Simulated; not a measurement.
# GaSb: energy above lowest point against volume scale

All results are calculated. Free energy against uniform scaling of the volume at fixed shape and fractions; periodic cell, basis, potentials, k mesh and filling as listed.

The cell before it is scaled or strained (space group I-4m2, No. 119):
```
cell vectors (Å)
  -2.7534     2.7534     1.5907
   2.7534    -2.7534     1.5907
   2.7534     2.7534    -1.5907
atoms (fractions of the cell vectors)
Ga  0.25000  0.75000  0.50000
Sb  0.00000  0.00000  0.00000
```

Settings of every row: functional PBEsol; dispersion none; potentials all-electron LAPW; k mesh 8x8x8; k shift 0x0x0; occupations fermi dirac; smearing width 0.1 eV; spin none; SCF threshold exponent -10.

Limits: coarse k mesh, up to 40 meV an atom off; the cell comes from a prototype or a list of computed structures and needn't be the stable phase.

| row | volume scale | V (Å³/atom) | energy above lowest point (meV/atom) |
| --- | --- | --- | --- |
| 1 | 0.94 | 22.672 | 0 |
| 2 | 0.97 | 23.395 | 1.6 |
| 3 | 1 | 24.119 | ? |
| 4 | 1.03 | 24.842 | 26.8 |
| 5 | 1.06 | 25.566 | 47.9 |

Question: what energy above lowest point should row 3 give?

Worked fit of energy above lowest point. Take u = (V_r/V)^(2/3) − 1 with V_r = 24.118 Å³ an atom, which is twice the finite (Eulerian) strain; such expansions in the strain, on which the Birch-Murnaghan equation of state is built, carry the rest volume and the bulk modulus. The shown rows have u = 0.04208, 0.0205, -0.01953, -0.03812. Least squares give energy above lowest point = 10.96 − 633.4 × u + 8840 × u² meV/atom; a straight line predicts inner rows, each left out in turn, worse (root mean square 8.2 against 0.24 meV/atom). The rows lie off it by 0.0, -0.1, 0.1, -0.1. Its lowest point lies at u = 0.0358, or V = 22.88 Å³ an atom, and the curvature there gives the bulk modulus at fixed shape and fractions, B = (4/9)(1 + u)² E″(u)/V = 59 GPa. Letting shape and atoms relax would as a rule lower it, by much in layered, chain or molecular crystals. The withheld row has u = -3e-05, so the fit gives 10.96 − 633.4 × (-3e-05) + 8840 × (-3e-05)² = 11.0 meV/atom.

The calculation gave 11 meV/atom. The fit meets it to the printed digit.

Timing: 5 timed runs behind this (inputs of 2 atoms) needed 43 to 69 s of wall time each (median 46 s), on one thread of Intel Xeon at 2.3 GHz. The hosts were shared, so the times are rough. The program was a development build.
